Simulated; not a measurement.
Runs of the program on NaCl. It takes space group Fm-3m (No. 225, cubic). The conventional cell has a = 5.588 Å, b = 5.588 Å, c = 5.588 Å, α = 90.00°, β = 90.00°, γ = 90.00°. Around Cl (site symmetry m-3m) lie 6 Na at 2.79 Å. Around Na (site symmetry m-3m) lie 6 Cl at 2.79 Å. The cell is a database's computed one.

```tsv
task	level	cutoff (eV)	basis error allowed	gap on the mesh (eV)	pressure (GPa)	V0 of scaled cells (Å³/atom)	B0 (GPa)
equation of state	PBEsol	-	0.0005 eV/atom	-	-	21.98	26
equation of state	r2SCAN	-	0.001 eV/atom	-	-	(a)	28
band structure	r2SCAN	169	0.001 eV/atom	(c)	0.3	-	-
single point	PBEsol	169	0.001 eV/atom	(b)	0.2	-	-
```

Alike in all rows: potentials or basis all-electron LAPW, scalar-relativistic; no spin polarisation; cell as given; k mesh 8 × 8 × 8; smearing fermi-dirac 0.05 eV.

**Question.** Estimate the missing entries.

**Answer.** (a) 22.03; (b) 5.04; (c) 6.01.

Cost: 4 timed runs behind this (inputs of 2 atoms) took 5.5 to 41 s of wall time each, on one thread of various Arm Neoverse and Intel Xeon processors. The hosts were shared, and the program was a development build.
